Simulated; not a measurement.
# Formation energy of NbRu

Level of theory: DFT, r²SCAN, scalar-relativistic, no spin polarisation; plane waves to 500 eV with PAW datasets, 10×10×10 k-mesh, Gaussian smearing of 0.05 eV. The datasets are the program's generated set soft_2.

The chain of runs began from a cell as deposited in COD, expanded in volume.

The structure is cubic, space group Pm-3m (No. 221). Conventional cell: a = 3.159 Å, b = 3.159 Å, c = 3.159 Å, α = 90.00°, β = 90.00°, γ = 90.00°. Nb (site symmetry m-3m) has 8 Ru at 2.74 Å as nearest neighbours. Ru (site symmetry m-3m) is surrounded by 8 Nb at 2.74 Å. (Neighbours are counted to 15 % beyond the shortest distance.)

The elements were computed in their standard states with the same datasets, cutoff and functional. Absolute energies hang on the potentials; compare differences alone.

Energy of the relaxed cell (2 atoms, smearing extrapolated to zero): -10454.737 eV. Elements, in eV/atom: Nb -4563.629, Ru -5890.705.

Task: What is the formation energy?

Result: [-10454.737 − (1 × -4563.629 + 1 × -5890.705)] / 2 = -0.20 eV/atom, or -19 kJ per mole of atoms.

The value is for 0 K, without zero-point energy. A negative value shows stability against the elements alone, not against other compounds or structures.

The calculation's cell holds 29 valence electrons, an odd number. Without magnetic order each band takes two, so one stays part-filled and the crystal must be a metal. (Only strong correlation, outside this picture, could make a Mott insulator of it.)

Time and hardware: the r2SCAN single point behind this (2 atoms in its input) needed 4.1 s of wall time on 4 threads of Intel Xeon 6975P-C (Granite Rapids), with a peak memory of 0.47 GiB. Launch command: `dft run input.yaml --threads 4 --pin off --max-ram 7168MiB --backend cpu --events-out ev --progress --plain --runs-dir out`. The host was shared with other jobs. The program was a development build.
